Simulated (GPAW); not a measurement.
Crystal: Si2Mo.

```xyz
3
Lattice="-1.6000 1.6000 3.9305 1.6000 -1.6000 3.9305 1.6000 1.6000 -3.9305" Properties=species:S:1:pos:R:3 pbc="T T T"
Mo    0.0000    0.0000    0.0000
Si    0.0000    0.0000    5.2433
Si    0.0000    0.0000    2.6177
```

```yaml
Program: GPAW 26.7.0
Task: relaxation of cell and atoms
Functional: PBE
Dispersion: D3(BJ)
Potentials_or_basis: GPAW PAW data sets (gpaw-data 1.2.1)
Cutoff: 600 eV
Basis: pw
k_mesh: 7 × 7 × 7
Occupations: fermi-dirac, width 0.05 eV
Spin: no spin polarisation
```

At the start: pressure -4.3 GPa; volume 13.42 Å³/atom.

Q: How do energy, volume and symmetry change on relaxing?

A: Over 5 steps the energy falls by 4.7 meV/atom and the volume is 13.17 Å³/atom (-1.8 %); space group I4/mmm (No. 139, to 0.05 Å).

Step by step:
| step | energy change (eV) | largest force (eV/Å) | pressure (GPa) | volume (Å³) |
| --- | --- | --- | --- | --- |
| 1 | 0.0000 | 0.2899 | -4.29 | 40.25 |
| 2 | -0.0069 | 0.2004 | -3.16 | 40.04 |
| 3 | -0.0140 | 0.0364 | -0.05 | 39.51 |
| 4 | -0.0141 | 0.0198 | -0.13 | 39.52 |
| 5 | -0.0141 | 0.0045 | -0.10 | 39.51 |

Final structure:
```cif
data_structure
_symmetry_space_group_name_H-M 'P 1'
_symmetry_Int_Tables_number 1
_cell_length_a 4.5044
_cell_length_b 4.5044
_cell_length_c 4.5044
_cell_angle_alpha 138.632
_cell_angle_beta 138.632
_cell_angle_gamma 59.937
_cell_volume 39.51
loop_
_atom_site_label
_atom_site_type_symbol
_atom_site_fract_x
_atom_site_fract_y
_atom_site_fract_z
_atom_site_occupancy
Mo1 Mo 0.00000 0.00000 0.00000 1
Si1 Si 0.66537 0.66537 0.00000 1
Si2 Si 0.33463 0.33463 0.00000 1
```

Caveat: the k mesh is coarse (spacing up to 0.40 Å⁻¹), so the values aren't converged; the real-space grid changes only in steps as the cell moves; pairwise dispersion overbinds metals, which lowers pressure and volume.

The PBE+D3(BJ) cell relaxation behind this (3 atoms in its input) took 2.7 min (wall time) on one thread of Arm Neoverse V1. The host was shared with other jobs.
